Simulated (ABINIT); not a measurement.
Crystal: YbAs.

```
Yb As
1.0
     0.00000    2.84900    2.84900
     2.84900    0.00000    2.84900
     2.84900    2.84900    0.00000
Yb As
1 1
Direct
  0.00000 0.00000 0.00000
  0.50000 0.50000 0.50000
```

Base run:

| Item | Value |
| --- | --- |
| Program | ABINIT 10.8.3 (patched build) |
| Functional | PBE |
| Potentials or basis | JTH PAW PBE v2.0 |
| Cutoff | 680 eV |
| k mesh | 6 × 6 × 6 |
| Occupations | fermi-dirac, width 0.05 eV |
| Spin | collinear spin, ferromagnetic start |
| Starting moments | [1.0, 0.0] μB |

Its results: band gap on the k mesh none (metal or under the smearing width); pressure 4.5 GPa; net moment 0.00 μB per cell.

Question: After a change of settings the same cell gave: band gap on the k mesh none (metal or under the smearing width); pressure 4.9 GPa; net moment 0.00 μB per cell. Which change was it?
A. functional from PBE to PBEsol; k mesh from 6 × 6 × 6 to 5 × 5 × 5
B. k mesh from 6 × 6 × 6 to 3 × 3 × 3
C. functional from PBE to PBEsol; k mesh from 6 × 6 × 6 to 3 × 3 × 3
D. functional from PBE to LDA; potentials or basis from JTH PAW PBE v2.0 to JTH PAW LDA v2.0

Answer: B.

Caveats: some runs use coarse meshes; small starting moments can end in a higher magnetic state in this program; spin-orbit coupling is left out, which moves the levels of the heavy elements; without U or exact exchange the f levels are misplaced, which can close gaps and shift moments and volumes.

Wall-clock times with 2 atoms in the input: PBE single point (3 runs), 37 s to 3 min each; LDA single point, 2.3 min; PBEsol single point (3 runs), 73 s to 3.2 min each. They ran on one thread of Arm Neoverse V1. Launch command: `abinit run.abi > log 2>&1`. The times give a sense of scale, and aren't a controlled comparison. The hosts were shared, so the times are rough.
